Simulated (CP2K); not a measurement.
Runs of CP2K 2026.2 on TaSeS. Symmetry: P3m1, No. 156, trigonal system. The conventional cell has a = 3.433 Å, b = 3.433 Å, c = 6.400 Å, α = 90.00°, β = 90.00°, γ = 120.00°. Around Ta (site symmetry 3m) lie 3 S at 2.49 Å and 3 Se at 2.62 Å. Se (site symmetry 3m) is surrounded by 3 Ta at 2.62 Å. S (site symmetry 3m) has 3 Ta at 2.49 Å as nearest neighbours. The cell comes from a database or a generator and needn't be the stable form of this composition.

| task | level | potentials or basis | cell | smearing | EPS_DEFAULT | NGRIDS | points a segment of the path (NPOINTS) | bands added on the path | CUTOFF of the grids | gap on the mesh (eV) | pressure (GPa) | largest force (eV/Å) |
| --- | --- | --- | --- | --- | --- | --- | --- | --- | --- | --- | --- | --- |
| band structure | r2SCAN | POTENTIAL_UZH Ta GTH-SCAN-q13, Se GTH-SCAN-q6, S GTH-SCAN-q6; TZVP-MOLOPT-SCAN-GTH basis | as given | fermi-dirac 0.05 eV | 1.0E-10 | 4 | 6 | 6 | 675 Ry | none | -3.1 | 0.67 |
| single point | PBEsol | POTENTIAL_UZH Ta GTH-PBE-q13, Se GTH-PBE-q6, S GTH-PBE-q6; TZVP-MOLOPT-PBE-GTH basis | as given | fermi-dirac 0.05 eV | 1.0E-10 | 4 | - | - | 450 Ry | none | -3.7 | (a) |
| band structure | SCAN | POTENTIAL_UZH Ta GTH-SCAN-q13, Se GTH-SCAN-q6, S GTH-SCAN-q6; TZVP-MOLOPT-SCAN-GTH basis | as given | fermi-dirac 0.0259 eV | 1.0E-9 | 5 | 6 | 6 | 675 Ry | none | (c) | 0.65 |
| single point | PBEsol | POTENTIAL_UZH Ta GTH-PBE-q13, Se GTH-PBE-q6, S GTH-PBE-q6; TZVP-MOLOPT-PBE-GTH basis | atoms moved at random, drawn with an rms of 0.05 Å | fermi-dirac 0.05 eV | 1.0E-10 | 5 | - | - | 450 Ry | none | -3.6 | 0.72 |
| band structure | TASK | POTENTIAL_UZH Ta GTH-SCAN-q13, Se GTH-SCAN-q6, S GTH-SCAN-q6; TZVP-MOLOPT-SCAN-GTH basis | as given | fermi-dirac 0.05 eV | 1.0E-10 | 5 | 6 | 6 | 675 Ry | none | (b) | 0.95 |

Alike in all rows: no spin polarisation; k mesh 9 × 9 × 4.

Task: Estimate the missing entries.

Result: (a) 0.38; (b) 1.5; (c) -3.5.

Caveats: the basis of atomic orbitals isn't converged, which shifts pressures, moduli and gaps; spin-orbit coupling is left out, which moves the levels of the heavy elements (some runs); the potentials were made for another functional, which shifts forces and pressure (some runs); this functional lacks dispersion, which binds the layers, so the pressure and a relaxed spacing across them are unreliable (some runs).

A k mesh can miss the band edges, and the runs leave out spin-orbit coupling on Se, Ta.

A gap of «none» marks a metal or a gap under the smearing width.

Wall times with 3 atoms in the input: PBEsol single point (2 runs), 40 to 52 s each; SCAN band structure, 99 s; r2SCAN band structure, 99 s; TASK band structure, 1.7 min. They ran on one thread of Arm Neoverse V2. Launch command of the longest: `OMP_NUM_THREADS=1 cp2k.psmp -i tases_bands.inp -o tases_bands.out`. The times give a sense of scale, and aren't a controlled comparison. The hosts were shared, so the times are rough.
